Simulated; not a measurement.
A first try at a projected density of states of CuNi3N, space group Pm-3m, using the DFT code, driven from Python.

The script, `cuni3n_pdos.py`:
```python
"""Projected density of states of CuNi3N."""

import dft as az
from ase import Atoms
import matplotlib.pyplot as plt
import numpy as np

atoms = Atoms(
    ["Cu", "Ni", "Ni", "Ni", "N"],
    scaled_positions=[
        (0.0, 0.0, 0.0),
        (0.0, 0.5, 0.5),
        (0.5, 0.5, 0.0),
        (0.5, 0.0, 0.5),
        (0.5, 0.5, 0.5),
    ],
    cell=[
        (3.70213, 0.0, 0.0),
        (0.0, 3.70213, 0.0),
        (0.0, 0.0, 3.70213),
    ],
    pbc=True,
)
atoms.set_initial_magnetic_moments([0.0, 1.5, 1.5, 1.5, 0.0])
cuni3n = az.Crystal.from_ase(atoms)

job = cuni3n.calculation()
job = job.functional("LDA")
job = job.occupations("Fermi-Dirac", width=0.15)
job = job.kpoints(length=24)
job = job.basis(19 * az.Ha)
job = job.density_of_states(projected=True, method="smearing", broadening_width=0.15, energy_step=0.1)
result = job.run(threads=1)
report = result.report

dos = result.density_of_states()
energy = np.asarray(dos.energies_ev) - dos.fermi_ev
curves = {}
for site in result.projected_density_of_states().sites:
    for shell in site.shells:
        weight = sum(np.sum(curve.g_bin_mean_per_ev, axis=0) for curve in shell.curves)
        name = f"{site.species} {shell.label}"
        curves[name] = curves.get(name, 0) + weight

window = (energy > -10) & (energy < 6)
fig, ax = plt.subplots(figsize=(5.5, 3.5))
for name, g in curves.items():
    if g[window].max() > 0.05:
        ax.plot(energy[window], g[window], label=name, lw=1)
        print(f"{name:8s} peak {g[window].max():7.3f} states/eV at {energy[window][g[window].argmax()]:6.2f} eV")
ax.set(xlabel="E - E_F (eV)", ylabel="states/eV")
ax.legend(fontsize=7)
fig.tight_layout()
fig.savefig("pdos.png", dpi=100)
```

```console
$ python cuni3n_pdos.py
Traceback (most recent call last):
  File "cuni3n_pdos.py", line 33, in <module>
    result = job.run(threads=1)
  ...
dft.RefusalError: inconsistent input (magnetization.spin_polarized): false but per-atom `spin:`, `per_species`, `initial_magnetization`, `magnetic_field`, or `spin_locking` is set
```
(Library frames cut from the traceback.)

What is wrong, and how is it mended?

The fault: starting moments are set with no spin treatment. The change:

```diff
--- before
+++ after
@@ -31,2 +31,4 @@
 job = job.basis(19 * az.Ha)
+job = job.spin(az.SpinTreatment.COLLINEAR)
+job = job.scf(extra_bands=16)
 job = job.density_of_states(projected=True, method="smearing", broadening_width=0.15, energy_step=0.1)
```

After the fix:

```console
$ python cuni3n_pdos.py
RunWarning: the starting moments were not kept: the SCF closed with an absolute magnetisation of 2.7e-6 μB, where they sum to 4.5 μB in size (3 sites). That is at most 0.1 of that sum. Measured as dr2_m measures the in/out step, that magnetisation stands [...]
Cu 4S    peak   0.805 states/eV at   2.56 eV
Cu 3D    peak   4.390 states/eV at  -2.14 eV
Ni 4S    peak   0.891 states/eV at  -7.84 eV
Ni 3D    peak  12.281 states/eV at  -0.64 eV
N 2S     peak   0.205 states/eV at   2.96 eV
N 2P     peak   3.392 states/eV at  -7.84 eV
```
(Warnings from the package without file and line, shortened.)

Notes:
- The SCF didn't keep the moments it started from (some shrank, vanished or turned); what is printed is the state reached.
- For a metal this k-point mesh is coarse: on a finer one energies can move by several to tens of meV an atom and pressures by half a GPa or more, differences at one mesh by less.
- Peaks are the largest values inside the energy window taken; deeper bands lie outside it.
- This cell is a computed structure, which may not be the phase found in nature.
- Curves are summed over the cell's atoms. Only shells that the potentials hold have channels, so projections don't add up to the total, least of all where a shell is missing (p of most metals); heights and places of peaks move with the mesh.
- The density of states is complete only as far up as bands were computed.
- It ran for 17 s on 1 thread of Arm Neoverse V2, with other jobs on the host, peak memory 0.54 GiB.
